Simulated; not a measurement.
SiS2: the gap against volume

SiS2, I-42d, a = 5.500 Å, c = 8.608 Å. The structure is a COD entry; whether it is the stable form wasn't checked. The program: PBEsol, PAW, 420 eV, Γ-centred 6×6×6 mesh on 6 atoms, Gaussian smearing 0.02 eV; no spin polarisation. Shape and atoms are relaxed at each volume; x = ln(V/V0) with V0 = 21.701 Å³/atom. The gap is read at the mesh points alone.

```tsv
x	gap y (eV)
-0.1278	2.190
-0.0943	2.361
-0.0619	2.551
-0.0305	2.747
0.0000	2.898
0.0296	?
0.0583	3.169
0.0953	3.326
```

**Question.** Fit a straight line to the other rows, give the volume deformation potential of the gap and its pressure coefficient, and predict the missing gap. B0 = 25.2 GPa.

**Answer.** Means x = -0.02299, y = 2.7489; Σ(Δx)² = 0.03877, ΣΔxΔy = 0.1998; the slope is their ratio. y = 2.8673 + 5.1534 x. The slope is the deformation potential a = dE_g/d ln V = 5.15 eV, and dE_g/dP = −a/B0 = -205 meV/GPa. At x = 0.0296 the fit asked for gives 3.020 eV. The run gave 3.037 eV, so the fit is 0.017 eV too low, within the rms miss on the fitted rows (0.024 eV).

Semilocal functionals give gaps under the measured ones; changes of the gap mostly carry over better.

Wall times with 6 atoms in the input, where recorded: PBEsol cell relaxation, 8.1 s on 4 threads of Intel Xeon 6975P-C (Granite Rapids); PBEsol fixed-volume relaxation (7 runs), 20 to 31 s each on 2 threads of Intel Xeon Platinum 8259CL (Skylake/Cascade Lake). Each time covers all that its run computed. The hosts were shared with other jobs. The program was a development build.
